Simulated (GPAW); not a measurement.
Runs of GPAW 26.7.0 on Al2O3. The structure is trigonal, space group P-3m1 (No. 164). Conventional cell: a = 3.017 Å, b = 3.017 Å, c = 7.575 Å, α = 90.00°, β = 90.00°, γ = 120.00°. Al (site symmetry 3m) has 4 O at 1.68 to 1.84 Å as nearest neighbours. O (site symmetry -3m) is surrounded by 2 Al at 1.68 Å. O (site symmetry 3m) has 3 Al at 1.84 Å as nearest neighbours. Measurements of this composition are mostly on another form, of space group No. 167.

```csv
task,cell,k mesh,cutoff (eV),maxiter,optimizer,fmax,max steps,target pressure,gap on the mesh (eV),pressure (GPa),largest force (eV/Å)
relaxation of cell and atoms,relaxed to 10 GPa,7 × 7 × 3,800,150,BFGS,0.02 eV/Å,60,10 GPa,2.56,10.0,0.01
single point,as given,8 × 8 × 3,650,120,-,-,-,-,2.33,(a),0.05
relaxation of cell and atoms,relaxed to 20 GPa,7 × 7 × 3,800,150,BFGS,0.02 eV/Å,60,20 GPa,(b),20.0,0.01
relaxation of cell and atoms,relaxed to 30 GPa,7 × 7 × 3,800,150,BFGS,0.02 eV/Å,60,30 GPa,3.09,30.0,-
```

Alike in all rows: level PBE; potentials or basis GPAW PAW data sets (gpaw-data 1.2.1), pw; no spin polarisation; smearing fermi-dirac 0.05 eV.

Estimate the missing entries.

(a) -0.7; (b) 2.84.

Caveats: the real-space grid changes only in steps as the cell moves (some runs); the cutoff is short for stress and forces, so pressures can be off by a GPa or more (some runs).

Wall times with 5 atoms in the input: PBE single point, 20 s on one thread of Intel Xeon at 2.6 GHz (Ice Lake); PBE cell relaxation (3 runs), 3.1 to 4 min each on one thread of Arm Neoverse V2. This isn't a like-for-like benchmark. The hosts were shared with other jobs, which can slow a run.
